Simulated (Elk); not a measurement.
**ZnS under changes of volume**

One of the cells (20.121 Å³/atom); the others are scaled copies at fixed shape and fractional positions:

```
Zn S
1.0
     0.00000    2.71989    2.71989
     2.71989    0.00000    2.71989
     2.71989    2.71989    0.00000
Zn S
1 1
Cartesian
  4.0798 4.0798 4.0798
  0.0000 0.0000 0.0000
```

```yaml
Program: Elk 11.2.3 (patched build)
Functional: PBE
Potentials_or_basis: APW+lo converged
rgkmax: 10
k_mesh: 9 × 9 × 9
Occupations: fermi-dirac, width 0.05 eV
Spin: no spin polarisation
```

| volume (Å³/atom) | energy over the lowest point (meV/atom) | gap on the mesh (eV) |
| --- | --- | --- |
| 18.543 | ? | ? |
| 18.938 | 18.26 | 2.29 |
| 19.332 | 8.13 | 2.20 |
| 20.121 | 0.00 | 2.02 |
| 20.516 | 1.21 | 1.94 |
| 20.910 | 5.49 | 1.86 |

Question: What does the run at 18.543 Å³/atom give?

Answer: Energy over the lowest point 33.09 meV/atom; gap on the mesh 2.38 eV.

Worked out: A Birch-Murnaghan fit of order 3 (a polynomial in V^(-2/3)) to the other rows has its minimum at 20.17 Å³/atom with B0 = V·E''(V) = 70 GPa and B' = 4.3. It gives 33.07 meV/atom at 18.543 Å³/atom, against the run's 33.09. A straight line through the other rows of the gap, of slope -4.36 eV per unit of ln V (its deformation potential), extrapolates to 2.38 eV, against the run's 2.38.

Energies are extrapolated to zero smearing.

Caveats: some core charge leaks from the spheres.

Cost: 6 timed runs behind this (PBE equation of state; inputs of 2 atoms) took 1.7 to 2.1 min of wall time each (median 1.9 min), on 4 threads of Arm Neoverse V2. Launch command: `OMP_NUM_THREADS=4 elk`. The hosts were shared with other jobs, which can slow a run.
